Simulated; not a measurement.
## Ideal shear of a crystal plane in BP

All numbers below come from DFT PBE, scalar-relativistic, plane waves, PAW. Cutoff 420 eV, Γ-centred 10×10×4 k-points, Gaussian smearing of 0.05 eV. No spin polarisation. Energies are free energies at this smearing, counted from the undisturbed cell; pressure is positive in compression.

Reference structure (relaxed at this level):

```
B P
1.0
     2.27415   -2.27415    0.00000
     2.27415    0.00000   -2.27415
     4.54830    4.54830    4.54830
B P
3 3
Direct
  0.00000 0.00000 0.79170
  0.33333 0.33333 0.45837
  0.66667 0.66667 0.12503
  0.66667 0.66667 0.87503
  0.00000 0.00000 0.54170
  0.33333 0.33333 0.20837
```

The cut lies on the cell's a–b face, a (1 -1 1) plane (indices in the standard cell, whose axes needn't be the Cartesian ones shown) of area 8.96 Å², between layers 1.97 Å apart. Vector c is tilted by f times 1·a + 0·b (length 3.216 Å) with the atoms' Cartesian places fixed: one unrelaxed fault a cell. The traction is dγ/du, the slope of γ against the slip u in Å. Some rows repeat others by symmetry and weren't run.

```csv
f,γ (mJ/m²),traction (GPa)
0.0000,0,0.0
0.1000,253,15.7
0.2000,995,29.8
0.3000,2082,35.7
0.4000,3136,26.8
0.5000,3607,0.2
0.6000,3136,-26.8
0.7000,2082,-35.7
0.8000,995,-29.8
0.9000,253,-15.7
```

**Question.** Read off the first barrier and the stress needed to climb it, and compare with Frenkel's sinusoid.

**Answer.** The first sampled maximum lies at f = 0.500, a slip of 1.61 Å, with γ ≈ 3607 mJ/m², which stands in for the unstable fault energy γ_us, and the steepest sampled slope before it is 35.7 GPa. A sinusoid γ = γ_us sin²(πu/λ) with its maximum there has λ = 3.22 Å and a largest slope πγ_us/λ = 35.2 GPa (1 mJ/m² per Å = 0.01 GPa). The stand-in is too high: the stress and forces give a traction of 10.1 GPa across the line at this point, so it is no saddle, and slip that bends off the line crosses lower.

**Question.** Is there a metastable fault on this line?

**Answer.** Apart from points where γ returns to about zero, no local minimum shows among the samples, so at this sampling the line offers no fault for a dislocation to split on; a fault can still lie off the line.

The cut is rigid; relaxing the faces lowers these energies and usually the stresses.

The gap closes along the scan, which can put kinks into the curve.

Cost: 6 runs of about 3.1 core-minutes in all, on Intel Xeon Platinum 8259CL (Skylake/Cascade Lake) (shared hosts).